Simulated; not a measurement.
ZrO2:

```
CELL_PARAMETERS angstrom
4.86771 0.00000 0.00000
0.00000 4.86771 0.00000
0.00000 0.00000 3.25880
ATOMIC_POSITIONS crystal
Zr 0.50000 0.50000 0.50000
Zr 0.00000 0.00000 0.00000
O 0.30560 0.69440 0.00000
O 0.80560 0.80560 0.50000
O 0.19440 0.19440 0.50000
O 0.69440 0.30560 0.00000
```

Measurements of this composition are mostly on another form, of space group No. 14.

```yaml
Program: an electronic-structure code
Task: single point
Functional: PBE
Potentials_or_basis: built-in PAW
Cutoff: "420 eV (not typed: the program's choice for these potentials)"
k_mesh: 6 × 6 × 8
Occupations: fermi-dirac, width 0.05 eV
Spin: no spin polarisation
```

On this cell: pressure 3.0 GPa; largest force 0.006 eV/Å; band gap on the k mesh 3.62 eV, indirect (least direct gap 3.62 eV).

The same run follows on a disturbed copy (atoms moved at random, drawn with an rms of 0.05 Å):

```
Zr O
1.0
     4.86771    0.00000    0.00000
     0.00000    4.86771    0.00000
     0.00000    0.00000    3.25880
Zr O
2 4
Cartesian
  2.4074 2.4841 1.6262
  -0.0444 -0.0485 -0.0272
  1.4929 3.3339 -0.0148
  3.9729 3.8999 1.6266
  0.9727 0.9510 1.6741
  3.3903 1.4997 -0.0024
```

Question: What changes?

Answer: The energy moves by +22.6 meV/atom; pressure 3.8 GPa; largest force 1.687 eV/Å; band gap on the k mesh 3.46 eV, indirect (least direct gap 3.60 eV).

Forces in eV/Å, atoms in the order of the input:
```
Zr   0.143 -1.512 -0.076
Zr   0.650  1.546  0.183
O   -0.372  0.793  0.215
O   -0.384 -0.185 -0.033
O   -0.227 -0.428 -0.314
O    0.190 -0.215  0.025
```

Stress tensor (GPa, compression positive):
```
 3.57  0.38 -0.33
 0.38  2.82  0.16
-0.33  0.16  5.07
```

A k mesh can miss the band edges.

Run times: of two timed runs behind this (PBE single point; inputs of 6 atoms), the shorter took 4.5 s of wall time and the longer 16 s, on one thread of Intel Xeon at 2.3 GHz. Launch command: `dft run input.yaml --threads 1 --pin off --max-ram 3584MiB --backend cpu --events-out ev --progress --plain --runs-dir out`. The hosts were shared with other jobs. The program was a development build.
